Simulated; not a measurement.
The cell is the one relaxed in the Materials Project (mp-2819), not relaxed further here; entries there can be hypothetical.

An input for InTe: DFT, PBEsol, all-electron LAPW, scalar-relativistic.

Command: `dft run input.yaml --threads 1 --pin off --max-ram 2048MiB --backend cpu --events-out ev --progress --plain --runs-dir out` The run took 26 s on 1 thread of Arm Neoverse V2, on a shared host.

```yaml
crystal:
  lattice:
    - [3.882356, 0.0, 0.0]
    - [0.0, 3.882356, 0.0]
    - [0.0, 0.0, 3.882356]
  atoms:
    - { symbol: In, position: [0.0, 0.0, 0.0] }
    - { symbol: Te, position: [0.5, 0.5, 0.5] }
kpoints:
  mp_grid: { grid: [11, 11, 11] }
  band_path:
    path:
      - [0.0, 0.0, 0.0]
      - [0.0, 0.5, 0.0]
      - [0.5, 0.5, 0.0]
      - [0.0, 0.0, 0.0]
      - [0.5, 0.5, 0.5]
      - [0.0, 0.5, 0.0]
      - [0.5, 0.5, 0.5]
      - [0.5, 0.5, 0.0]
    npoints: 14
scf:
  occupations: { method: fermi_dirac, width: 0.05 }
hamiltonian:
  xc: pbesol
  pseudopotentials: { kind: all_electron, lapw: { basis_error: 0.0005 } }
output:
  forces: true
  stress: true
  eigenvalues: true
  fatbands: true
  populations: true
  dos: { projected: true, de: 0.2, e_range: [-14, 8] }
```

Set-up and iterations as logged by the program (the results part is left out, to be predicted):

```
In: projections on atomic orbitals take those of the free atom 1s2 2s2 2p6 3s2 3p6 3d10 4s2 4p6 4d10 5s2 5p1, of charge +0.00 (hamiltonian.pseudopotentials.projection_atoms)
Te: projections on atomic orbitals take those of the free atom 1s2 2s2 2p6 3s2 3p6 3d10 4s2 4p6 4d10 5s2 5p4, of charge +0.00 (hamiltonian.pseudopotentials.projection_atoms)
LAPW: plane waves up to 6.692 Å⁻¹, error target 5.0e-4 eV per atom; small_component_spin mean_spin; In in spheres of 1.709 Å, 21 of its electrons in bands, Dirac shells []; Te in spheres of 1.653 Å, 24 of its electrons in bands, Dirac shells []
Engine: dft
Pseudopotentials: kind: all_electron
Pseudopotential: In, LAPW, valence charge 21, Koelling and Harmon's equation, gaussian nucleus
Pseudopotential: Te, LAPW, valence charge 24, Koelling and Harmon's equation, gaussian nucleus
Functional definition: PBEsol
  exchange = pbesol_x
  correlation = pbesol_c
Crystal: 2 atoms, lattice volume = 58.518 Å³
Basis set: ecut = 170.6062736473788 eV, 305 PW (Γ), exchange–correlation at level 2
Bands: 27, of which v1, the nominal top of the filled ones, is band 23 counted from 1 (22 counted from 0)
Symmetry: 48 space group operations
Space group: Pm-3m (ITA 221), of the structure as read, at distance tolerance 3.9e-5 Å
k-points: 56 of 1331
Non-local potential: In, projectors of the file, none
Non-local potential: Te, projectors of the file, none
Initial density: superposition of atomic densities (chi_scale 0.1, normalization cell, long waves kept (reshape's long-wave potential 0.00 eV rms))
Initial wavefunctions: plane waves of lowest kinetic energy (no species holds an atomic orbital)
Functional: x = pbesol(κ = 0.804, μ = 0.12345679012345678), c = pbesol(β = 0.046)
iter 1 solved again at ethr=3.79e-4 eV; its pass at ethr=1.00e-1 eV (dr2=1.71e-1 eV) is discarded
SCF iter   1: F=—  HF=-344779.740145 eV  |F-HF|=—  |Δ(HF+E_count)|=         —  Δρ=1.06e-2  dr2=1.70e-1  ethr=3.79e-4  ⟨swp⟩=2.8  Hψ=9753  notcnv=0
SCF iter   2: F=—  HF=-344779.668817 eV  |F-HF|=—  |Δ(HF+E_count)|=   7.13e-2  Δρ=5.53e-3  dr2=4.58e-2  ethr=3.79e-4  ⟨swp⟩=2.0  Hψ=4817  notcnv=0
SCF iter   3: F=—  HF=-344779.661464 eV  |F-HF|=—  |Δ(HF+E_count)|=   7.35e-3  Δρ=3.66e-3  dr2=2.25e-2  ethr=1.02e-4  ⟨swp⟩=2.0  Hψ=4578  notcnv=0
SCF iter   4: F=—  HF=-344779.658130 eV  |F-HF|=—  |Δ(HF+E_count)|=   3.33e-3  Δρ=1.50e-3  dr2=3.87e-3  ethr=4.99e-5  ⟨swp⟩=2.0  Hψ=4578  notcnv=0
iter 5 solved again at ethr=4.13e-7 eV; its pass at ethr=8.60e-6 eV (dr2=1.86e-4 eV) is discarded
SCF iter   5: F=—  HF=-344779.658237 eV  |F-HF|=—  |Δ(HF+E_count)|=   1.07e-4  Δρ=3.96e-4  dr2=1.86e-4  ethr=4.13e-7  ⟨swp⟩=2.0  Hψ=7706  notcnv=0
SCF iter   6: F=—  HF=-344779.658204 eV  |F-HF|=—  |Δ(HF+E_count)|=   3.28e-5  Δρ=1.87e-4  dr2=2.42e-5  ethr=4.13e-7  ⟨swp⟩=2.0  Hψ=4581  notcnv=0
SCF iter   7: F=—  HF=-344779.658195 eV  |F-HF|=—  |Δ(HF+E_count)|=   8.73e-6  Δρ=1.00e-4  dr2=8.15e-6  ethr=5.37e-8  ⟨swp⟩=2.0  Hψ=4581  notcnv=0
SCF iter   8: F=—  HF=-344779.658196 eV  |F-HF|=—  |Δ(HF+E_count)|=   7.59e-7  Δρ=2.24e-5  dr2=2.89e-7  ethr=1.81e-8  ⟨swp⟩=2.0  Hψ=4583  notcnv=0
SCF iter   9: F=-344779.658196 eV  HF=-344779.658196 eV  |F-HF|=8.96e-9  |Δ(HF+E_count)|=   2.05e-7  Δρ=7.60e-6  dr2=4.63e-8  ethr=6.43e-10  ⟨swp⟩=3.0  Hψ=4675  notcnv=0
```

Q: What pressure will this run report?

A: -2.68 GPa (positive in compression).

Q: Is there a band gap?

A: none: with an odd electron count and no spin polarisation the bands can't all be full, a metal in this set-up (spin order or a larger cell could open a gap).
